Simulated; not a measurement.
## NiS (Millerite): the effect of fixed moment

The system is NiS (Millerite).

```xyz
6
Lattice="4.8095 2.7768 1.0500 -4.8095 2.7768 1.0500 0.0000 -5.5535 1.0500" Properties=species:S:1:pos:R:3 pbc="T T T"
Ni    1.2670    0.7315    0.2772
Ni    0.0000   -1.4630    0.2772
Ni   -1.2670    0.7315    0.2772
S    -1.6218   -0.9363    1.9416
S     0.0000    1.8727    1.9416
S     1.6218   -0.9363    1.9416
```

Alike in all runs:

- Program: an electronic-structure code
- Task: single point
- Functional: PBEsol
- Potentials or basis: built-in PAW
- Cutoff: 420 eV (not typed: the program's choice for these potentials)
- k mesh: 8 × 8 × 8
- Occupations: fermi-dirac, width 0.05 eV

One run gave: energy over the lowest run 9.4 meV/atom; pressure -7.6 GPa; largest force 0.15 eV/Å. Which fixed moment did it use?
A. 0.8
B. 2.2
C. 4.5
D. 6
E. 1.5

A.

```tsv
fixed moment	spin	starting moments	energy over the lowest run (meV/atom)	pressure (GPa)	largest force (eV/Å)
0	collinear spin, program default start	-	0.0	-7.9	0.16
0.8	collinear spin, ferromagnetic start	[0.2666666667, 0.2666666667, 0.2666666667, 0.0, 0.0, 0.0] μB	9.4	-7.6	0.15
1.5	collinear spin, ferromagnetic start	[0.5, 0.5, 0.5, 0.0, 0.0, 0.0] μB	34.4	-6.7	0.13
2.2	collinear spin, ferromagnetic start	[0.7333333333, 0.7333333333, 0.7333333333, 0.0, 0.0, 0.0] μB	73.3	-5.5	0.07
3	collinear spin, ferromagnetic start	[1.0, 1.0, 1.0, 0.0, 0.0, 0.0] μB	131.4	-3.7	0.04
3.8	collinear spin, ferromagnetic start	[1.2666666667, 1.2666666667, 1.2666666667, 0.0, 0.0, 0.0] μB	197.6	-1.6	0.15
4.5	collinear spin, ferromagnetic start	[1.5, 1.5, 1.5, 0.0, 0.0, 0.0] μB	264.1	0.3	0.23
6	collinear spin, ferromagnetic start	[2.0, 2.0, 2.0, 0.0, 0.0, 0.0] μB	454.7	5.3	0.42
```

Caveats: the total moment is fixed, so each spin has its own Fermi level; the PAW data sets come from PBE, with cores solved anew for the run's functional, which leaves a small shift of forces and pressure; the thresholds are loose for stress.

Timing: 8 timed runs behind this (PBEsol single point; inputs of 6 atoms) took 25 to 46 s of wall time each (median 34 s), on 2 threads of Arm Neoverse V2. Launch command: `dft run input.yaml --threads 2 --pin off --max-ram 5632MiB --backend cpu --events-out ev --progress --plain --runs-dir out`. The hosts were shared, so the times are rough. The program was a development build.
